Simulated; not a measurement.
AgNbO3 (P4/mbm) from a database structure at its r2SCAN geometry, run at 3 levels of theory. (Simulation; spin polarisation is off.)

The r2SCAN input:
```yaml
crystal:
  lattice:
    - [5.5351444686, 0.0, 0.0]
    - [0.0, 5.5351444686, 0.0]
    - [0.0, 0.0, 3.966698348]
  atoms:
    - { symbol: Nb, position: [0.5, 0.5, 0.0] }
    - { symbol: Nb, position: [0.0, 0.0, 0.0] }
    - { symbol: Ag, position: [0.5, 0.0, 0.5] }
    - { symbol: Ag, position: [0.0, 0.5, 0.5] }
    - { symbol: O, position: [0.5, 0.5, 0.5] }
    - { symbol: O, position: [0.0, 0.0, 0.5] }
    - { symbol: O, position: [0.7988568713, 0.7011431287, 0.0] }
    - { symbol: O, position: [0.2011431287, 0.2988568713, 0.0] }
    - { symbol: O, position: [0.7011431287, 0.2011431287, 0.0] }
    - { symbol: O, position: [0.2988568713, 0.7988568713, 0.0] }
kpoints:
  mp_grid: { grid: [6, 6, 6] }
  band_path:
    path:
      - [0.0, 0.0, 0.0]
      - [0.0, 0.5, 0.0]
      - [0.5, 0.5, 0.0]
      - [0.0, 0.0, 0.5]
      - [0.0, 0.5, 0.5]
      - [0.5, 0.5, 0.5]
    npoints: 1
hamiltonian:
  xc: r2scan
scf:
  occupations: { method: fixed }
  n_extra_bands: 6
output:
  forces: true
  stress: true
  eigenvalues: true
```

Main results, then, where recorded, the levels near the gap in eV from the Fermi energy (columns number the bands from 0), one row a point of the path (Γ, X, M, Z, R, A):
```
Crystal: 10 atoms, lattice volume = 121.531 Å³
Symmetry: 16 space group operations
Space group: P4/mbm (ITA 127)
```
```
Basis set: ecut = 500 eV, 3075 PW (Γ)
k-points: 40 of 216
SCF converged after 9 iterations
Free energy (F): -27751.725410 eV
Fermi energy:    11.185033 eV
--- Forces (eV/Å), atoms counted from 1 ---
  atom   1  Nb      0.00000      0.00000      0.00000
  atom   2  Nb      0.00000      0.00000      0.00000
  atom   3  Ag      0.00000      0.00000      0.00000
  atom   4  Ag      0.00000      0.00000      0.00000
  atom   5  O       0.00000      0.00000      0.00000
  atom   6  O       0.00000      0.00000      0.00000
  atom   7  O       0.00470    -0.00470      0.00000
  atom   8  O     -0.00470      0.00470      0.00000
  atom   9  O     -0.00470    -0.00470      0.00000
  atom  10  O       0.00470      0.00470      0.00000
--- Stress (GPa, compression-positive) ---
       -0.007905       0.000000       0.000000
        0.000000      -0.007905       0.000000
        0.000000       0.000000      -0.011049
  P = ⅓ Tr σ = -0.0090 GPa (-0.090 kbar)
```
```tsv
band_46	band_47	band_48	band_49	band_50	band_51	band_52
-1.382	-0.518	-0.490	-0.490	1.527	1.527	1.631
-0.558	-0.558	-0.455	-0.455	2.653	2.653	2.765
-0.364	-0.364	0.000	0.000	1.357	1.357	3.502
-0.888	-0.784	-0.369	-0.369	1.518	3.902	3.902
-0.497	-0.497	-0.447	-0.447	3.426	3.426	4.165
-0.758	-0.758	-0.211	-0.211	3.672	3.672	3.949
```

With r2SCAN the gap is 1.36 eV and direct, at M.

Problem. Another run on the same cell gave
```
Basis set: ecut = 420 eV, 2393 PW (Γ)
k-points: 18 of 64
hybrid outer 1: dexx = +7.666e-2 eV, tail = 1.53e-4 eV
hybrid outer 2: dexx = +3.583e-6 eV, tail = 6.72e-8 eV, Δε = 3.43e-3 eV, ΔF = 6.56e-3 eV/Å
hybrid SCF converged: 2 outer / 13 inner (+5 warm-up)
Free energy (F): -27703.401268 eV
Fermi energy:    10.373978 eV
--- Forces (eV/Å), atoms counted from 1 ---
  atom   1  Nb      0.00000      0.00000      0.00000
  atom   2  Nb      0.00000      0.00000      0.00000
  atom   3  Ag      0.00000      0.00000      0.00000
  atom   4  Ag      0.00000      0.00000      0.00000
  atom   5  O       0.00000      0.00000      0.00000
  atom   6  O       0.00000      0.00000      0.00000
  atom   7  O     -0.12033      0.12033      0.00000
  atom   8  O       0.12033    -0.12033      0.00000
  atom   9  O       0.12033      0.12033      0.00000
  atom  10  O     -0.12033    -0.12033      0.00000
--- Stress (GPa, compression-positive) ---
       -1.940609       0.000000       0.000000
        0.000000      -1.940609       0.000000
        0.000000       0.000000      -1.777741
  P = ⅓ Tr σ = -1.8863 GPa (-18.863 kbar)
```
```tsv
band_46	band_47	band_48	band_49	band_50	band_51	band_52
-1.500	-0.586	-0.586	-0.477	2.511	2.511	2.633
-0.602	-0.602	-0.519	-0.519	3.743	3.743	3.852
-0.391	-0.391	0.000	0.000	2.353	2.353	4.679
-0.747	-0.747	-0.385	-0.385	2.531	5.130	5.130
-0.517	-0.517	-0.437	-0.437	4.603	4.603	5.432
-0.891	-0.891	-0.133	-0.133	4.874	4.874	5.186
```
Which level of theory and mesh gave it?

Solution. It is HSE06, judged by the exchange loop and the size of the gap (a near hybrid could fit too), on 4×4×4; the blocks that differ from the first input, but for the band path:
```yaml
kpoints:
  mp_grid: { grid: [4, 4, 4] }
hamiltonian:
  xc: hse06
```
HSE06 gives a direct gap of 2.35 eV at M. The mean pressure at these positions is -1.9 GPa, compression counted positive. (The program warns that its thresholds are loose for a hybrid's stress.)

Problem. Another run on the same cell gave
```
Basis set: ecut = 420 eV, 2393 PW (Γ)
k-points: 18 of 64
hybrid outer 1: dexx = +1.054e-1 eV, tail = 2.09e-4 eV
hybrid outer 2: dexx = +1.228e-5 eV, tail = 9.01e-8 eV, Δε = 3.95e-3 eV, ΔF = 3.64e-3 eV/Å
hybrid outer 3: dexx = +3.630e-9 eV, tail = 2.47e-9 eV, Δε = 2.27e-4 eV, ΔF = 5.06e-5 eV/Å
hybrid SCF converged: 3 outer / 17 inner (+5 warm-up)
Free energy (F): -27702.064390 eV
Fermi energy:    9.997055 eV
--- Forces (eV/Å), atoms counted from 1 ---
  atom   1  Nb      0.00000      0.00000      0.00000
  atom   2  Nb      0.00000      0.00000      0.00000
  atom   3  Ag      0.00000      0.00000      0.00000
  atom   4  Ag      0.00000      0.00000      0.00000
  atom   5  O       0.00000      0.00000      0.00000
  atom   6  O       0.00000      0.00000      0.00000
  atom   7  O     -0.11986      0.11986      0.00000
  atom   8  O       0.11986    -0.11986      0.00000
  atom   9  O       0.11986      0.11986      0.00000
  atom  10  O     -0.11986    -0.11986      0.00000
--- Stress (GPa, compression-positive) ---
       -2.052212       0.000000       0.000000
        0.000000      -2.052212       0.000000
        0.000000       0.000000      -1.857026
  P = ⅓ Tr σ = -1.9872 GPa (-19.872 kbar)
```
```tsv
band_46	band_47	band_48	band_49	band_50	band_51	band_52
-1.496	-0.608	-0.608	-0.497	3.238	3.238	3.359
-0.617	-0.617	-0.536	-0.536	4.491	4.491	4.600
-0.405	-0.405	0.000	0.000	3.072	3.072	5.434
-0.767	-0.767	-0.391	-0.391	3.252	5.896	5.896
-0.532	-0.532	-0.454	-0.454	5.358	5.358	6.192
-0.915	-0.915	-0.148	-0.148	5.637	5.637	5.954
```
Which level of theory and mesh gave it?

Solution. It is PBE0, judged by the exchange loop and the size of the gap (a near hybrid could fit too), on 4×4×4; the blocks that differ from the first input, but for the band path:
```yaml
kpoints:
  mp_grid: { grid: [4, 4, 4] }
hamiltonian:
  xc: pbe0
```
The PBE0 gap is direct at M: 3.07 eV. The mean pressure at these positions is -2.0 GPa, compression counted positive. (The program warns that its thresholds are loose for a hybrid's stress.)

The hybrids run on coarser meshes, which limits their stresses and small splittings of levels.

Totals of different functionals can't be compared.

Spin-orbit coupling is left out.

The meshes of the hybrids are coarse, so their gaps aren't converged to the digits shown.

Wall time of the runs with 10 atoms in the input: PBE band structure, 8.1 s; r2SCAN single point, 11 s; PBE relaxation, 22 s; r2SCAN relaxation, 28 s; HSE06 single point, 2 min; PBE0 single point, 2 min. They ran on 4 threads of Intel Xeon Platinum 8259CL (Skylake/Cascade Lake). Launch command: `dft run input.yaml --threads 4 --pin off --max-ram 7372MiB --backend cpu --events-out ev --progress --plain --runs-dir out`. Each time covers all that its run computed. The hosts were shared, so the times are rough. The program was a development build.
